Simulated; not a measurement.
In:

```
In
1.0
    -1.88253    1.88253    1.88253
     1.88253   -1.88253    1.88253
     1.88253    1.88253   -1.88253
In
1
Direct
  0.00000 0.00000 0.00000
```

This isn't the form of In at room conditions, which is tetragonal.

Base run:

| Quantity | Value |
| --- | --- |
| Program | unnamed code |
| Functional | PBEsol |
| Potentials or basis | all-electron LAPW, scalar-relativistic |
| Cutoff | 178 eV (chosen from the basis error) |
| Basis error allowed | 0.001 eV/atom |
| k mesh | 10 × 10 × 10 |
| Occupations | fermi-dirac, width 0.05 eV |
| Spin | no spin polarisation |

Its results: pressure -1.3 GPa.

Problem. The run is repeated on the same cell with these changes: functional from PBEsol to r2SCAN. What comes out?

Solution. Pressure -0.2 GPa.

Time and hardware: of two timed runs behind this, the shorter needed 3.7 s of wall time and the longer 6.6 s, on one thread of Arm Neoverse V1 or Arm Neoverse V2. The hosts were shared, so the times are rough. The program was a development build.
